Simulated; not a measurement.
**HfCo: enthalpy against pressure**

HfCo, Pm-3m, a = 3.168 Å. The structure is a COD entry; whether it is the stable form wasn't checked. The program: r2SCAN, PAW, 500 eV, Γ-centred 14×14×14 mesh on 2 atoms, Gaussian smearing 0.10 eV; collinear spin, largest moment 1.4 μB. Cell and atoms are relaxed at each pressure, and no other structure is tried, so the rows at high pressure may lie past a change of phase. y is the enthalpy over the state at zero pressure; there V0 = 15.903 Å³/atom. The pressures are the targets, met within 0.04 GPa.

| P (GPa) | y (eV/atom) |
| --- | --- |
| -1.0 | -0.0996 |
| 0.0 | 0.0000 |
| 1.0 | 0.0989 |
| 4.0 | 0.3918 |
| 12.0 | 1.1486 |
| 25.0 | ? |
| 50.0 | 4.4063 |
| 90.0 | 7.4459 |

Fit y = c1 P + c2 P² + c3 P³ to the other rows, say what c1 and c2 mean, and predict the missing value.

Least squares on the rows shown. y = 0.098691 P − 0.00025381 P² + 8.4998×10⁻⁷ P³. Since dH/dP = V, c1 is V0: 0.098691 eV/GPa × 160.2 = 15.810 Å³ against 15.903; c2 = −V0/(2B0) gives B0 = 194 GPa, where a Birch–Murnaghan fit to the volumes of the same runs (not shown) gives 150 GPa: a cubic over this range folds the higher terms into c2. At P = 25.0 the fit asked for gives 2.3219 eV/atom. The run gave 2.3171 eV/atom, so the fit is 0.0048 eV/atom too high, 0.064 % of the span of the series, against an rms of 0.0006 eV/atom on the fitted rows. With a term in P⁴ added, a fit to the same known rows predicts 2.3155 eV/atom, so most of the miss is curvature that the known rows already hold.

The state reached may not be the lowest one. Spin–orbit coupling is left out, which can shift energies with elements as heavy as these.

Timing: 8 of the runs behind this (inputs of 2 atoms) took 2.3 to 4.7 min of wall time each (median 4 min), on one thread of Arm Neoverse N1 or Arm Neoverse V1. Of these: r2SCAN cell relaxation, 2.6 min. Launch command: `dft run input.yaml --threads 1 --pin off --max-ram 2560MiB --backend cpu --events-out ev --progress --plain --runs-dir out`. The hosts were shared, and the program was a development build.
